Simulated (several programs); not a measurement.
# CsCu₂I₃ (Cmcm) from semi-empirical methods to plane-wave DFT

A 12-atom cell of CsCu₂I₃ started from a crystallographic database, relaxed with r2SCAN in the unnamed code, was computed with several methods. It is orthorhombic, Cmcm (No. 63); conventional cell a = 10.112 Å, b = 13.438 Å, c = 6.320 Å, 35.78 Å³ an atom. Around Cs lie 10 I at 3.95–4.34 Å; around Cu lie 1 Cu at 2.60 Å and 4 I at 2.64–2.65 Å; around I lie 4 Cu at 2.65 Å and 2 Cs at 4.24 Å; around I lie 2 Cu at 2.64 Å and 4 Cs at 3.95–4.34 Å. The values are computed, spin-unpolarised, and not measurements.

```yaml
crystal:
  lattice:
    - [5.05596, -6.71877, 0.00000]
    - [5.05596, 6.71877, 0.00000]
    - [0.00000, 0.00000, 6.32048]
  atoms:
    - { symbol: Cs, position: [0.33638, 0.66362, 0.25000] }
    - { symbol: Cs, position: [0.66362, 0.33638, 0.75000] }
    - { symbol: Cu, position: [0.87146, 0.87146, 0.00000] }
    - { symbol: Cu, position: [0.12854, 0.12854, 0.50000] }
    - { symbol: Cu, position: [0.12854, 0.12854, 0.00000] }
    - { symbol: Cu, position: [0.87146, 0.87146, 0.50000] }
    - { symbol: I, position: [0.87438, 0.12562, 0.25000] }
    - { symbol: I, position: [0.12562, 0.87438, 0.75000] }
    - { symbol: I, position: [0.83603, 0.61229, 0.25000] }
    - { symbol: I, position: [0.16397, 0.38771, 0.75000] }
    - { symbol: I, position: [0.61229, 0.83603, 0.75000] }
    - { symbol: I, position: [0.38771, 0.16397, 0.25000] }
```

Gaps and times are for a single point on this cell; volume and bulk modulus come from each method's own relaxation or energy curve at fixed shape, which is too stiff where a cell has free coordinates or axes. Times are rough, from shared hosts (Arm Neoverse V1; Intel Xeon 6975P-C), and each method has its own mesh and cell size. A double dagger marks a value from a curve with shape and coordinates held. A star marks a curve whose lowest point is an end point. PM6 (MOPAC), PM7 (MOPAC), GFN1-xTB (tblite) treat a cluster of cells at its zone centre, which samples few k points: where these miss a band edge, the gap comes out too large for that reason alone. Gaps from k meshes are read at a limited set of points (mesh, symmetry points, PBE's band edges), so each method's own least gap may be somewhat smaller. xTB and the PM methods were fitted mostly to molecules, and can miss a solid's gap by electronvolts. Minimal bases can be far off for gaps. Times of the plane-wave ladder aren't listed, since it ran on unlike processors and cards. d marks a direct gap, i an indirect one (no mark: not told apart), a dash a value that wasn't computed or didn't pass its checks.

```csv
method,kind,gap (eV),own volume (Å³/atom),bulk modulus (GPa),atoms computed,processor time
PBEsol,semilocal,–,33.36,–,12,–
GFN1-xTB (tblite),tight binding,1.23,37.58‡,33‡,cluster,–
PM7 (MOPAC),semi-empirical,10.14,39.93*‡,37*‡,cluster,–
PM6 (MOPAC),semi-empirical,7.47,–,–,cluster,–
light PBE (260 eV and a coarse mesh),light plane-wave,2.03 d,–,–,12,20 s
PBE/SZV (CP2K),small basis,1.29 d,–,–,12,–
LDA,semilocal,1.67 d,–,–,12,–
PBE/DZVP (CP2K),small basis,1.84 d,38.02‡,23‡,12,–
PBE,semilocal,1.88 d,37.46,24‡,12,–
r2SCAN,semilocal,2.36 d,35.78,27‡,12,–
HSE06,hybrid,3.22 d,–,–,12,–
PBE0,hybrid,3.91 d,–,–,12,–
```

Against HSE06 (3.22 eV) and with closed or daggered gaps left aside, the nearest gap at the points sampled is that of PBE0 (+0.69 eV) and the farthest that of PM7 (MOPAC) (+6.92 eV). HSE06 is only a yardstick of convenience, and nearness to it can be luck.

Volumes against r2SCAN's: PBEsol -6.8 %, PBE +4.7 %.

Runs without a result: GFN2-xTB (tblite) (single point), GLLB-SC (GPAW) (single point).

Spin-orbit coupling is left out, which matters wherever the heavy atoms make up the band edges.
